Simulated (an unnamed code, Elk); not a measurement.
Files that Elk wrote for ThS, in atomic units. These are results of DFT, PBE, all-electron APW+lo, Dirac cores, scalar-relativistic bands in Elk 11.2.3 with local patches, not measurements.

```xyz
2
Lattice="0.0000 2.8410 2.8410 2.8410 0.0000 2.8410 2.8410 2.8410 0.0000" Properties=species:S:1:pos:R:3 pbc="T T T"
Th    0.0000    0.0000    0.0000
S     2.8410    2.8410    2.8410
```

The cell is COD entry 9008744, as deposited and not checked against the literature; nothing was relaxed.

Settings: a Γ-centred 7×7×7 k mesh, Fermi–Dirac smearing of 0.0272 eV, R·Kmax = 8 on the mean sphere radius, lmax = 10, no spin polarisation; local orbitals for empty d or f shells were added to the species files; the unnamed code's LAPW agrees with Elk's plain run of this crystal in finding no gap (where the two part, Elk's levels and gaps are left out).

LINENGY.OUT

```
Species : 1 (Th), atom : 1
 APW functions :
  l = 0, energy derivative = 0 :   0.1500000000    
  l = 1, energy derivative = 0 :   0.1500000000    
  l = 2, energy derivative = 0 :   0.1500000000    
  l = 3, energy derivative = 0 :   0.1500000000    
  l = 4, energy derivative = 0 :   0.1500000000    
  l = 5, energy derivative = 0 :   0.1500000000    
  l = 6, energy derivative = 0 :   0.1500000000    
  l = 7, energy derivative = 0 :   0.1500000000    
  l = 8, energy derivative = 0 :   0.1500000000    
  l = 9, energy derivative = 0 :   0.1500000000    
  l = 10, energy derivative = 0 :   0.1500000000    
 local-orbital functions :
  l.o. = 1, l = 0, energy derivative = 0 :   0.1500000000    
  l.o. = 1, l = 0, energy derivative = 1 :   0.1500000000    
  l.o. = 2, l = 1, energy derivative = 0 :   0.1500000000    
  l.o. = 2, l = 1, energy derivative = 1 :   0.1500000000    
  l.o. = 3, l = 2, energy derivative = 0 :   0.1500000000    
  l.o. = 3, l = 2, energy derivative = 1 :   0.1500000000    
  l.o. = 4, l = 2, energy derivative = 0 :   0.1500000000    
  l.o. = 4, l = 2, energy derivative = 0 :   -2.622375727    
  l.o. = 5, l = 0, energy derivative = 0 :   0.1500000000    
  l.o. = 5, l = 0, energy derivative = 0 :  -0.9967907023    
  l.o. = 6, l = 1, energy derivative = 0 :   0.1500000000    
  l.o. = 6, l = 1, energy derivative = 0 :  -0.1447556895    
  l.o. = 7, l = 3, energy derivative = 0 :   0.5000000000    
  l.o. = 7, l = 3, energy derivative = 1 :   0.5000000000    
Species : 2 (S), atom : 1
 APW functions :
  l = 0, energy derivative = 0 :   0.1500000000    
  l = 1, energy derivative = 0 :   0.1500000000    
  l = 2, energy derivative = 0 :   0.1500000000    
  l = 3, energy derivative = 0 :   0.1500000000    
  l = 4, energy derivative = 0 :   0.1500000000    
  l = 5, energy derivative = 0 :   0.1500000000    
  l = 6, energy derivative = 0 :   0.1500000000    
  l = 7, energy derivative = 0 :   0.1500000000    
  l = 8, energy derivative = 0 :   0.1500000000    
  l = 9, energy derivative = 0 :   0.1500000000    
  l = 10, energy derivative = 0 :   0.1500000000    
 local-orbital functions :
  l.o. = 1, l = 0, energy derivative = 0 :   0.1500000000    
  l.o. = 1, l = 0, energy derivative = 1 :   0.1500000000    
  l.o. = 2, l = 1, energy derivative = 0 :   0.1500000000    
  l.o. = 2, l = 1, energy derivative = 1 :   0.1500000000    
  l.o. = 3, l = 0, energy derivative = 0 :   0.1500000000    
  l.o. = 3, l = 0, energy derivative = 0 :   0.1999421846    
  l.o. = 4, l = 2, energy derivative = 0 :   0.3000000000    
  l.o. = 4, l = 2, energy derivative = 1 :   0.3000000000    
  l.o. = 5, l = 2, energy derivative = 0 :   0.3000000000    
  l.o. = 5, l = 2, energy derivative = 1 :   0.3000000000    
  l.o. = 5, l = 2, energy derivative = 2 :   0.3000000000
```

EVALCORE.OUT

```
Species :    1 (Th), atom :    1
 n =  1, l =  0, k =  1 :   -4035.061784    
 n =  2, l =  0, k =  1 :   -746.8352111    
 n =  2, l =  1, k =  1 :   -719.4325176    
 n =  2, l =  1, k =  2 :   -593.1982152    
 n =  3, l =  0, k =  1 :   -186.6125130    
 n =  3, l =  1, k =  1 :   -174.2070103    
 n =  3, l =  1, k =  2 :   -145.2914867    
 n =  3, l =  2, k =  2 :   -125.5645063    
 n =  3, l =  2, k =  3 :   -119.6345518    
 n =  4, l =  0, k =  1 :   -46.38873854    
 n =  4, l =  1, k =  1 :   -40.84560758    
 n =  4, l =  1, k =  2 :   -33.39343168    
 n =  4, l =  2, k =  2 :   -24.54003997    
 n =  4, l =  2, k =  3 :   -23.16248056    
 n =  4, l =  3, k =  3 :   -11.55049080    
 n =  4, l =  3, k =  4 :   -11.19927728    
 n =  5, l =  0, k =  1 :   -9.664807840    
 n =  5, l =  1, k =  1 :   -7.557995629    
 n =  5, l =  1, k =  2 :   -5.851892000    
Species :    2 (S), atom :    1
 n =  1, l =  0, k =  1 :   -87.76789394    
 n =  2, l =  0, k =  1 :   -7.144479042    
 n =  2, l =  1, k =  1 :   -5.146004796    
 n =  2, l =  1, k =  2 :   -5.099644858
```

**Question.** The reference level, the Fermi level, lies at 0.46755 Ha. How far below it, in eV, is the 4p3/2 level of the first atom?

**Answer.** 921.40 eV.

Wall times with 2 atoms in the input: unnamed code, 6 s on one thread (processor not recorded). The unnamed code was a development build.
